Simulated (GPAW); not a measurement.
ZrS2:

```
Zr S
1.0
     3.69138    0.00000    0.00000
    -1.84569    3.19683    0.00000
     0.00000    0.00000    6.04108
Zr S
1 2
Direct
  0.00000 0.00000 0.00000
  0.33333 0.66667 0.23791
  0.66667 0.33333 0.76209
```

The cell is a database's computed one.

```yaml
Program: GPAW 26.7.0
Task: relaxation of cell and atoms
Functional: PBE
Dispersion: D4
Potentials_or_basis: GPAW PAW data sets (gpaw-data 1.2.1)
Cutoff: 600 eV
Basis: pw
k_mesh: 6 × 6 × 3
Occupations: fermi-dirac, width 0.05 eV
Spin: no spin polarisation
```

At the start: pressure -1.7 GPa; volume 23.76 Å³/atom.

**Question.** Where does the relaxation end?

**Answer.** Over 12 steps the energy falls by 6.3 meV/atom and the volume is 22.27 Å³/atom (-6.3 %); space group P-3m1 (No. 164, to 0.05 Å).

Step by step:
```tsv
step	energy change (eV)	largest force (eV/Å)	pressure (GPa)	volume (Å³)
1	0.0000	0.0027	-1.65	71.29
2	-0.0024	0.0398	-1.35	71.04
3	-0.0077	0.1912	0.06	69.84
4	-0.0087	0.1850	0.16	69.64
5	-0.0124	0.0635	0.18	68.75
6	-0.0129	0.0198	-0.02	68.72
7	-0.0134	0.0240	-0.27	68.70
8	-0.0143	0.0660	-0.52	68.58
9	-0.0161	0.1148	-0.77	68.11
10	-0.0178	0.1204	-0.73	67.37
11	-0.0187	0.0658	-0.37	66.91
12	-0.0190	0.0067	-0.04	66.82
```

Final structure:
```cif
data_structure
_symmetry_space_group_name_H-M 'P 1'
_symmetry_Int_Tables_number 1
_cell_length_a 3.6483
_cell_length_b 3.6483
_cell_length_c 5.7970
_cell_angle_alpha 90.000
_cell_angle_beta 90.000
_cell_angle_gamma 120.000
_cell_volume 66.82
loop_
_atom_site_label
_atom_site_type_symbol
_atom_site_fract_x
_atom_site_fract_y
_atom_site_fract_z
_atom_site_occupancy
Zr1 Zr 0.00000 0.00000 0.00000 1
S1 S 0.33333 0.66667 0.25056 1
S2 S 0.66667 0.33333 0.74944 1
```

Caveat: the real-space grid changes only in steps as the cell moves.
